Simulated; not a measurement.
# CuF2 (P2_1/c): magnetic orders compared, part 3 of 3

Which of a few magnetic orders of CuF2 (P2_1/c) is lowest at one geometry?

DFT PBE+U (U_eff = 4 eV on Cu 3d), scalar-relativistic, plane waves, PAW. The steps go on from the part before. The runs add the D3(BJ) dispersion term to the functional named.

### 7 Seeking zero pressure in the chosen order

Input file input.yaml:

```yaml
crystal:
  lattice:
    - [2.7703348001, 0.0, -4.5854784222]
    - [0.0, 4.543206285, 0.0]
    - [4.0070111807, 0.0, 4.6933271616]
  atoms:
    - { symbol: Cu, position: [0.0, 0.0, 0.0], spin: 0.82 }
    - { symbol: Cu, position: [-0.5, 0.5, 0.0], spin: -0.82 }
    - { symbol: F, position: [-0.1624969057, 0.3037419879, 0.1280729115] }
    - { symbol: F, position: [0.1624969057, 0.8037419879, 0.3719270885] }
    - { symbol: F, position: [-0.3375030943, 0.6962580121, 0.3719270885] }
    - { symbol: F, position: [-0.6624969057, 0.1962580121, 0.1280729115] }
    - { symbol: Cu, position: [0.5, 0.0, 0.5], spin: -0.82 }
    - { symbol: Cu, position: [0.0, 0.5, 0.5], spin: 0.82 }
    - { symbol: F, position: [0.3375030943, 0.3037419879, 0.6280729115] }
    - { symbol: F, position: [0.6624969057, 0.8037419879, 0.8719270885] }
    - { symbol: F, position: [0.1624969057, 0.6962580121, 0.8719270885] }
    - { symbol: F, position: [-0.1624969057, 0.1962580121, 0.6280729115] }
basis:
  ecutwfc: 420
  ecutrho_ratio: 4
kpoints:
  mp_grid: { grid: [4, 4, 4] }
hamiltonian:
  xc: pbe
  hubbard: { sites: [{ species: Cu, l: d, u_eff: 4.0 }] }
  dispersion: d3bj
scf:
  occupations: { method: gaussian, width: 0.05 }
  lower_state_search: "off"
output:
  forces: true
  stress: true
  eigenvalues: true
  populations: true
magnetization:
  spin_polarized: true
relax:
  f_tol: 0.01
  max_steps: 30
  cell: { stress_tol: 0.05 }
checkpoint:
  read: start.run
  write: ck
  compress: false
  write_wavefunctions: false
  write_every: 100000
```

It reads its starting density from start.run, saved by an earlier run on this cell.

Started as:

```
dft run input.yaml --threads 8 --pin off --max-ram 22528MiB --backend cpu --events-out ev --progress --plain --runs-dir out
```

Output:

```text
Warning: checkpoint.read: spin seed differs: saved d73b96cbdd59…, current 6335a6d7609d…; the loaded state replaces the seed-built initial guess (but the starting_ns of a DFT+U solve that opens without the state's occupation matrices), so the run may converge into the producing seed's basin, or, where the symmetry group that follows from this deck's starting moments and starting_ns does not hold the saved magnetisation, lose that magnetisation at its first build. Where atoms have moved since the state was saved, this difference can also decide whether moments are moved with them. A self-consistent run of this deck without the state starts from its starting moments and, under a DFT+U term, its starting_ns
Warning: RAYON_NUM_THREADS=8 ignored (pool sized by the plan → 8); use --threads N
Cu: projections on atomic orbitals take those of the free atom [Ne] 3s2 3p6 3d10 4s1, of charge +0.00 (hamiltonian.pseudopotentials.projection_atoms); the dataset's partial waves leave at most 2.0e-6 of an orbital's norm unspanned inside its sphere
F: projections on atomic orbitals take those of the free atom [He] 2s2 2p5, of charge +0.00 (hamiltonian.pseudopotentials.projection_atoms); the dataset's partial waves leave at most 1.6e-8 of an orbital's norm unspanned inside its sphere
Engine: dft, aarch64-unknown-linux-gnu
Pseudopotentials: kind: paw
Pseudopotential: Cu, paw, valence charge 19, recommended cutoff 420 eV (normal), Cu.paw
Pseudopotential: F, paw, valence charge 7, recommended cutoff 420 eV (normal), F.paw
Functional definition: PBE
  parameter kappa = 0.804
  parameter beta = 0.06672455060314922
  exchange = pbe_x(kappa = kappa, mu = beta*pi^2/3)
  correlation = pbe_c(beta = beta)
Crystal: 12 atoms, lattice volume = 142.548 Å³
Basis set: ecut = 420 eV, 2777 PW (Γ), exchange–correlation on 72×64×90 points (8 copies of the dense FFT grid, shifted against one another)
Bands: 82, of which v1, the nominal top of the filled ones, is band 66 counted from 1 (65 counted from 0)
Symmetry: 4 space group operations
Space group: P21/c (ITA 14), of the structure as read, at distance tolerance 5.2e-5 Å
Magnetic group: BNS 14.80 (UNI 87), of the structure as read, at distance tolerance 5.2e-5 Å
k-points: 30 of 64
Non-local potential: Cu, projectors of the file, l = 0: 3, l = 1: 2, l = 2: 3, l = 3: 1
Non-local potential: F, projectors of the file, l = 0: 2, l = 1: 2, l = 2: 1
PAW form: soft (Blöchl's): semilocal exchange-correlation on the pseudo side does not see the compensation charge
PAW one-centre angular grid: Cu, 590 points (default); XC on 64 Gauss nodes
PAW one-centre angular grid: F, 110 points (default); XC on 64 Gauss nodes
Initial density: read from a saved state, or passed on in memory by an earlier SCF of this step, an earlier step, the calling program or the single point that the run made first
Starting moments: Σ|m| = 3.28 μB on 4 of 12 sites; this step starts from the density that it was given
Initial wavefunctions: pseudopotential atomic-orbital guess
Functional: x = pbe(κ = 0.804, μ = 0.2195149727645171), c = pbe(β = 0.06672455060314922)
the translation (0.5, 0, 0.5) carries every atom to within crystal.symmetry.tolerance of an atom of its element with the starting moment reversed, but both spin channels are solved: the run starts from a saved state that isn't shown to keep it, or this solve from the single point that its walk made first
iter 1 solved again at ethr=2.61e-7 eV; its pass at ethr=3.10e-3 eV (dr2=3.44e-4 eV) is discarded
SCF iter   1: F=—  HF=-32962.977848 eV  |F-HF|=—  |Δ(HF+E_count)|=         —  Δρ=3.23e-6 (↑3.22e-6 ↓3.23e-6)  dr2=1.24e-8  dr2_m=4.41e-9  M=0.000 μB ∫|m|=3.687 μB  β_m=0.30  ethr=2.61e-7  ⟨swp⟩=3.0  Hψ=30328  notcnv=0
eigensolver tolerance schedule: the retry pair's looser diagonalisation over-reported the residual by 27803.10 of it (diagonalisation noise at an unbounded share of the residual, at the tolerance the schedule requests for it); recorded, not acted on — ethr = c·dr2/N_el stays at c = 1.0e-1
preconditioner: auto → Resta (q_TF=auto, 2.694 Å⁻¹)  ε∞=4.7  [insulator: Δε(μ)=2.252 eV  Ē_g=16.074 eV  σ=0.050 eV  W_gap=1.00  n_scr=42 (ndim 8)  ℏωp=31.1 eV  f_vac=0.184  D(μ)=0.00/eV (n_scr^D=0)  ε∞_Penn≈4.7]
spin=Collinear: Resta preconditioning applied to the charge; magnetization (m = ρ↑ − ρ↓) channel mixes plain (no charge-response kernel on spin).
SCF iter   2: F=—  HF=-32962.977845 eV  |F-HF|=—  |Δ(HF+E_count)|=   2.72e-6  Δρ=2.69e-6 (↑2.69e-6 ↓2.68e-6)  dr2=6.37e-9  dr2_m=3.60e-9  M=0.000 μB ∫|m|=3.687 μB  β_m=0.65  ethr=9.38e-12  ⟨swp⟩=6.7  Hψ=20571  notcnv=0
SCF iter   3: F=-32962.977845 eV  HF=-32962.977845 eV  |F-HF|=1.67e-10  |Δ(HF+E_count)|=   4.12e-8  Δρ=2.06e-6 (↑1.84e-6 ↓2.06e-6)  dr2=6.42e-9  dr2_m=1.46e-9  M=0.000 μB ∫|m|=3.687 μB  ethr=4.82e-12  ⟨swp⟩=1.3  Hψ=14066  notcnv=0
SCF 1 converged in 3 iterations: F = -32962.977845 eV  dr2 = 6.42e-9
relax step   1: F+E_penalty+E_count = -32962.97784547 eV  Δ(F+E_penalty+E_count) = +0.000e0 eV  max|allowed force component| = 5.652e-2 eV/Å  Δτ_max = 0.0000 Å  P = -0.206 GPa  Ω = 142.548 Å³  (3 SCF iters, dr2 threshold 1.00e-7 eV, accepted)
[... from here on, the SCF cycles and remarks between the steps are left out ...]
relax step   2: F+E_penalty+E_count = -32962.97988786 eV  Δ(F+E_penalty+E_count) = -2.042e-3 eV  max|allowed force component| = 3.838e-2 eV/Å  Δτ_max = 0.0057 Å  P = -0.164 GPa  Ω = 142.613 Å³  energy of the carried Pulay correction = -2.981e-4 eV  (7 SCF iters, dr2 threshold 2.92e-7 eV, accepted)
relax step   3: F+E_penalty+E_count = -32962.98129241 eV  Δ(F+E_penalty+E_count) = -1.405e-3 eV  max|allowed force component| = 5.646e-3 eV/Å  Δτ_max = 0.0101 Å  P = +0.016 GPa  Ω = 142.671 Å³  energy of the carried Pulay correction = -5.644e-4 eV  (9 SCF iters, dr2 threshold 1.64e-7 eV, accepted)
relax step   4: F+E_penalty+E_count = -32962.98061175 eV  Δ(F+E_penalty+E_count) = +6.807e-4 eV  max|allowed force component| = 1.693e-3 eV/Å  Δτ_max = 0.0019 Å  P = -0.040 GPa  Ω = 142.833 Å³  energy of the carried Pulay correction = -1.304e-3 eV  (9 SCF iters, dr2 threshold 1.00e-8 eV, accepted)
relax step   5: F+E_penalty+E_count = -32962.98088612 eV  Δ(F+E_penalty+E_count) = -2.744e-4 eV  max|allowed force component| = 2.839e-3 eV/Å  Δτ_max = 0.0006 Å  P = +0.035 GPa  Ω = 142.771 Å³  energy of the carried Pulay correction = -1.019e-3 eV  (9 SCF iters, dr2 threshold 9.57e-9 eV, rejected (line search))
relax step   6: F+E_penalty+E_count = -32962.98080628 eV  Δ(F+E_penalty+E_count) = -1.945e-4 eV  max|allowed force component| = 2.933e-4 eV/Å  Δτ_max = 0.0006 Å  P = +0.002 GPa  Ω = 142.793 Å³  energy of the carried Pulay correction = -1.121e-3 eV  (10 SCF iters, accepted)
relax step   7: F+E_penalty+E_count = -32962.98192777 eV  Δ(F+E_penalty+E_count) = -1.121e-3 eV  max|allowed force component| = 3.365e-4 eV/Å  Δτ_max = 0.0000 Å  P = +0.018 GPa  Ω = 142.793 Å³  stress off target by 6.53e-2 GPa  SCF on the basis re-selected at this cell (its energy is not comparable with the rows above)  (6 SCF iters)
relax step   8: F+E_penalty+E_count = -32962.98198010 eV  Δ(F+E_penalty+E_count) = -5.233e-5 eV  max|allowed force component| = 3.273e-4 eV/Å  Δτ_max = 0.0014 Å  P = +0.002 GPa  Ω = 142.793 Å³  energy of the carried Pulay correction = -7.524e-6 eV  (7 SCF iters, dr2 threshold 1.07e-8 eV, accepted)
relax step   9: F+E_penalty+E_count = -32962.98205513 eV  Δ(F+E_penalty+E_count) = -7.503e-5 eV  max|allowed force component| = 3.731e-4 eV/Å  Δτ_max = 0.0000 Å  P = +0.003 GPa  Ω = 142.793 Å³  stress off target by 2.24e-2 GPa  SCF on the basis re-selected at this cell (its energy is not comparable with the rows above)  (8 SCF iters)
basis re-selected at this cell: Δ(F+E_penalty+E_count) = -7.503e-5 eV, ΔP = +0.000 GPa vs the last step (what re-selecting the basis moved, of the pressure what is left beyond the Pulay correction that the steps carried, after the strain that the cell walked since its last selection, with what the two solves' SCF thresholds leave and, on support functions, any second-order correction that the steps lacked; it is no measure of the basis error at this ecutwfc). This SCF's stress stands 2.24e-2 GPa from its target on what of the cell is left free (relax.cell.stress_tol is 5.00e-2 GPa) and its largest allowed force component is 3.73e-4 eV/Å (relax.f_tol is 1.00e-2 eV/Å): within both
SCF converged after 8 iterations
Magnetization: 0.0000 μB (66.0000 up, 66.0000 down)
Absolute magnetization: 3.6352 μB (∫|ρ↑−ρ↓|, with the PAW one-centre terms)
Spin contamination: 1.9079 ħ² per cell (⟨S²⟩ above its minimum at these occupations)
Per-site moments (μB) at R_I (Å): [(0.7450736693049848, 0.7947949725894442), (-0.7450740010326786, 0.7947948136375491), (-0.001355012912267288, 0.7947949725894442), (-0.0013550129122673934, 0.7947949725894441), (0.0013552099860348256, 0.7947948136375488), (0.0013552099860347248, 0.7947948136375491), (-0.7450740010326782, 0.7947948136375488), (0.7450736693049844, 0.7947949725894441), (0.0013552099860347216, 0.7947948136375492), (0.001355209986034679, 0.7947948136375492), (-0.001355012912267154, 0.7947949725894442), (-0.0013550129122673663, 0.7947949725894445)]
Free energy (F): -32962.982055 eV
Harris-Foulkes:  -32962.982055 eV  (|F-HF|=5.09e-11)
Internal energy: -32962.982055 eV  (E = F + TS)
E sigma→0 (E₀):  -32962.982055 eV
Fermi energy:    5.489458 eV
--- Per-component energies (eV) ---
  E_band       = -2521.072523
  E_kinetic    = 2823.585873
  E_local      = -25550.228436  (includes V_loc(G=0)·N_el)
  E_nonlocal   = 2148.336800
  E_hartree    = 10851.869394
  E_xc         = -984.344287
  E_vxc        = -1263.878038  (∫ρ·V_xc dr)
  E_hubbard    = 1.972002  (on-site DFT+U / exact-exchange correction)
  E_vhub       = -69.702771  (the Hubbard potential's part of the band-sum identity)
  E_paw        = -8245.575163  (= ΣΔE_a)
  E_vpaw       = -2312.942049  (= ΣTr[D̂ρ^β])
  E_aug_tail   = 0.017901  (compensation charges beyond the density's cutoff)
  E_ewald      = -14006.923852
  E_disp       = -1.692287  (pairwise vdW)
  E_smearing   = -0.000000  (= −TS)
  E_closure    = 0.000000  (closes the sum)
  Σ components = -32962.982055   (vs F -32962.982055, Δ=0.00e0)
--- Forces (eV/Å), atoms counted from 1 ---
  atom   1  Cu    -0.00000000    -0.00000000    -0.00000000
  atom   2  Cu     0.00000000    -0.00000000     0.00000000
  atom   3  F      0.00001533     0.00031014     0.00035254
  atom   4  F     -0.00001533     0.00031014    -0.00035254
  atom   5  F      0.00000190    -0.00030482    -0.00037314
  atom   6  F     -0.00000190    -0.00030482     0.00037314
  atom   7  Cu     0.00000000     0.00000000     0.00000000
  atom   8  Cu    -0.00000000     0.00000000     0.00000000
  atom   9  F     -0.00000190     0.00030482     0.00037314
  atom  10  F      0.00000190     0.00030482    -0.00037314
  atom  11  F     -0.00001533    -0.00031014    -0.00035254
  atom  12  F      0.00001533    -0.00031014     0.00035254
  max |Σ_I F_I| component: 0.00e0 eV/Å
--- Stress (GPa, compression-positive) ---
       -0.012567       0.000000      -0.008410
        0.000000       0.022373      -0.000000
       -0.008411      -0.000000      -0.002150
  P = ⅓ Tr σ = 0.0026 GPa (0.026 kbar)
--- Band table (eV; the first three rows and the last of 60) ---
  k-point 0 ↑: bands = ["-107.1948", "-107.1946", "-106.1825", "-106.1824", "-65.0936", "-65.0936", "-65.0343", "-65.0343", "-63.7775", "-63.7774", "-63.7626", "-63.7625", "-63.4834", "-63.4832", "-63.1369", "-63.1368", "-17.3027", "-16.9012", "-16.7192", "-16.6830", "-16.5798", "-16.5567", "-16.5281", "-16.5280", "-1.5838", "-1.4760", "-1.2292", "-1.0010", "-0.4472", "-0.2062", "-0.1209", "0.0293", "0.3049", "0.3912", "0.4963", "0.7740", "0.7948", "1.1086", "1.1888", "1.2263", "1.2631", "1.5188", "1.6267", "1.6514", "1.6926", "1.7392", "1.7871", "1.9972", "2.0668", "2.1208", "2.2924", "2.4633", "2.6215", "2.7142", "2.9074", "2.9276", "2.9611", "2.9743", "2.9796", "3.2958", "3.3626", "3.4549", "3.5044", "4.1535", "4.2737", "4.3552", "6.9830", "6.9942", "8.8760", "13.3215", "14.3043", "14.4709", "14.4953", "14.7276", "15.0937", "15.3666", "17.6786", "18.4576", "19.1396", "19.1717", "19.3754", "19.4047"]
[... 3 lines left out ...]
Occupation matrices written to <dir>
--- Relaxed structure (7 steps of the walk, 6 accepted, 2 SCFs on fresh bases) ---
  F+E_penalty+E_count = -32962.98205513 eV   max|allowed force component| = 3.731e-4 eV/Å   (the final SCF, on the basis selected at the relaxed cell)
  cell:  # Å, volume = 142.7932 Å³
    - [2.7785171832498317, 8.237619124278432e-19, -4.589188316041851]
    - [3.3666390106477033e-18, 4.568305515503993, 1.217800281351365e-18]
    - [3.981048833094437, 4.227343882298889e-18, 4.674288897266911]
  atoms:
    - { symbol: Cu, position: [-8.685816359166646e-21, 6.463234772125055e-21, -7.523684845803422e-21] }
    - { symbol: Cu, position: [-0.5000000000000001, 0.5000000000000001, 0.0] }
    - { symbol: F, position: [-0.16490064955865336, 0.3022143896917804, 0.12549927390010227] }
    - { symbol: F, position: [0.16490064955865338, 0.8022143896917805, 0.37450072609989776] }
    - { symbol: F, position: [-0.3350999433903444, 0.6977849312110033, 0.37450094928736277] }
    - { symbol: F, position: [-0.6649000566096558, 0.19778493121100324, 0.12549905071263723] }
    - { symbol: Cu, position: [0.49999999999999994, 6.463234772125128e-21, 0.49999999999999994] }
    - { symbol: Cu, position: [5.551115123125783e-17, 0.5000000000000001, 0.5] }
    - { symbol: F, position: [0.3350999433903442, 0.3022150687889969, 0.6254990507126372] }
    - { symbol: F, position: [0.6649000566096557, 0.802215068788997, 0.8745009492873628] }
    - { symbol: F, position: [0.16490064955865347, 0.6977856103082197, 0.8745007260998977] }
    - { symbol: F, position: [-0.16490064955865347, 0.1977856103082197, 0.6254992739001023] }
--- Löwdin populations: 12 sites ---
  site symbol       q [e]    m [muB]
     0     Cu     17.6389     0.7159
     1     Cu     17.6389    -0.7159
     2      F      7.6137    -0.0004
     3      F      7.6137    -0.0004
     4      F      7.6137     0.0004
     5      F      7.6137     0.0004
     6     Cu     17.6389    -0.7159
     7     Cu     17.6389     0.7159
     8      F      7.6137     0.0004
     9      F      7.6137     0.0004
    10      F      7.6137    -0.0004
    11      F      7.6137    -0.0004
  spilling = 0.004054 (of n_electrons = 132.000000)
```

It took 59 s on 8 threads of Arm Neoverse V2, shared host; peak memory 1.2 GiB.

Relaxation path:

| step | energy from step 1 (meV/atom) | largest force component (eV/Å) | pressure (GPa) | volume (Å³/atom) |
| --- | --- | --- | --- | --- |
| 1 | 0.0 | 0.057 | -0.21 | 11.879 |
| 2 | -0.2 | 0.038 | -0.16 | 11.884 |
| 3 | -0.3 | 0.006 | 0.02 | 11.889 |
| 4 | -0.2 | 0.002 | -0.04 | 11.903 |
| 5 | -0.3 | 0.003 | 0.03 | 11.898 |
| 6 | -0.2 | 0.000 | 0.00 | 11.899 |
| 7 | -0.3 | 0.000 | 0.02 | 11.899 |
| 8 | -0.3 | 0.000 | 0.00 | 11.899 |
| 9 | -0.4 | 0.000 | 0.00 | 11.899 |

Step 1 is the start. Step 5 was tried and not accepted. Step 7 repeats a cell on a basis chosen anew, so the energy can jump there without a move. Step 9 repeats the geometry before it on a plane-wave basis chosen anew for the final cell, which leaves the energy as it was. The run keeps the 4 symmetry operations that it found, so it can't reach a distortion that breaks them.

In short: volume 11.899 Å³/atom, pressure 0.00 GPa, gap on the mesh 2.27 eV, moments in the atoms' spheres Cu 0.75, -0.75 μB.

### 8 Outcome

The summary covers parts 1 to 3.

```
                  quantity                                                  value
              orders tried                                                      3
                    lowest      antiferromagnetic, propagation vector (1/2, 0, 0)
      largest moment there                                                0.75 μB
             next above it  antiferromagnetic, in the cell as typed, 1.0 meV/atom
volume in the chosen order                              11.90 Å³/atom at 0.00 GPa
```

**Reading.** Of the orders that kept their pattern, the lowest is: antiferromagnetic, propagation vector (1/2, 0, 0). The next lies 1.0 meV/atom higher, too close to settle here. Only these orders were tried, at zero temperature; the one found in experiment may not be among them. With a Hubbard U or exact exchange the result depends on the state in which the open shell ends, and a lower one can't be excluded.
